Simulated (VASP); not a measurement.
EuMn2P2: single point with PBE

**The experiment to reproduce.**

From “Magnetic phase crossover in strongly correlated EuMn2P2”, 2022, arxiv:2209.01707, for a bulk crystal of EuMn2P2: band gap 0.2 eV (from transport).

EuMn2P2:

```
Eu Mn P
1.0
     4.14300    0.00000    0.00000
    -2.07150    3.58794    0.00000
     0.00000    0.00000    7.03400
Eu Mn P
1 2 2
Direct
  0.00000 0.00000 0.00000
  0.66667 0.33333 0.38000
  0.33333 0.66667 0.62000
  0.66667 0.33333 0.74000
  0.33333 0.66667 0.26000
```

| Quantity | Value |
| --- | --- |
| Program | VASP 6.6.1 |
| Task | single point |
| Functional | PBE |
| Potentials or basis | VASP PAW PBE potentials, release 64 (Eu, Mn_pv, P) |
| Cutoff | 520 eV |
| k mesh | 8 × 8 × 4 |
| Occupations | gaussian, width 0.014 eV |
| Spin | collinear spin, ferromagnetic start |
| Starting moments | [7.0, 4.0, 4.0, 0.0, 0.0] μB |
| Further INCAR settings | ALGO = Normal; EDIFF = 1e-07; NBANDS = 38 |

```
Pressure                                              : -8.8 GPa
Largest force                                         : 0.939 eV/Å
Band gap on the k mesh                                : none (metal or under the smearing width)
Net moment                                            : 13.83 μB per cell
Site moments                                          : Eu +6.50; Mn +3.34; P -0.10 μB
Valence electrons inside the program's atomic spheres : Eu 14.71; Mn 11.46; P 2.48
```

Forces in eV/Å, atoms in the order of the input:
```
Eu   0.000  0.000  0.000
Mn   0.000  0.000  0.182
Mn   0.000  0.000 -0.182
P    0.000  0.000 -0.939
P    0.000  0.000  0.939
```

Stress tensor (GPa, compression positive):
```
-8.51  0.00  0.00
 0.00 -8.51  0.00
 0.00  0.00 -9.26
```

Levels at points of the mesh, in eV from the Fermi level:
Spin up:
```
           k point  band 29  band 30  band 31  band 32  band 33  band 34  band 35  band 36  band 37  band 38
(0.00, 0.00, 0.00)    -0.31    -0.30    -0.16    -0.16     1.23     1.43     1.46     1.46     2.14     2.56
(0.50, 0.00, 0.00)    -0.38    -0.34    -0.33    -0.31    -0.17    -0.15     0.08     1.94     3.86     3.98
(0.00, 0.00, 0.50)    -0.33    -0.30    -0.25    -0.06    -0.06     0.94     0.94     2.22     2.67     2.67
(0.50, 0.00, 0.50)    -0.39    -0.39    -0.34    -0.31    -0.30     0.44     0.78     1.36     3.23     3.29
```
Spin down:
| k point | band 16 | band 17 | band 18 | band 19 | band 20 | band 21 | band 22 | band 23 | band 24 | band 25 |
| --- | --- | --- | --- | --- | --- | --- | --- | --- | --- | --- |
| (0.00, 0.00, 0.00) | -2.26 | -2.26 | -2.12 | -0.09 | -0.09 | 1.27 | 1.27 | 1.27 | 1.98 | 2.20 |
| (0.50, 0.00, 0.00) | -2.54 | -2.45 | -2.09 | -0.51 | 0.00 | 0.16 | 0.93 | 1.00 | 1.27 | 1.45 |
| (0.00, 0.00, 0.50) | -2.60 | -2.07 | -2.07 | 0.13 | 0.13 | 0.97 | 0.97 | 1.36 | 1.49 | 1.65 |
| (0.50, 0.00, 0.50) | -2.47 | -2.25 | -2.18 | -0.07 | -0.03 | 0.00 | 0.57 | 1.17 | 1.26 | 1.55 |

It took 9 min on 1 thread of Intel(R) Xeon(R) Platinum 8488C (Sapphire Rapids), with other jobs on the host, peak memory 0.43 GiB.

A measured gap of EuMn2P2 is 0.2 eV (from transport; “Magnetic phase crossover in strongly correlated EuMn2P2”, 2022, arxiv:2209.01707); the calculated 0.00 eV misses it by -0.20 eV. Spin-orbit coupling on Eu is left out. The value is that of PBE on a finite k mesh, which can miss the band edges, without temperature or zero-point motion. Semilocal functionals fall short of measured gaps as a rule. The run's magnetic order (collinear spin, ferromagnetic start) needn't be the measured crystal's.

Caveat: spin-orbit coupling is left out, which moves the levels of the heavy elements; without U or exact exchange the f levels are misplaced, which can close gaps and shift moments and volumes; only a ferromagnetic start was run, and an antiferromagnetic order may lie lower in energy. The state reached can hang on the start; a lower one may exist.
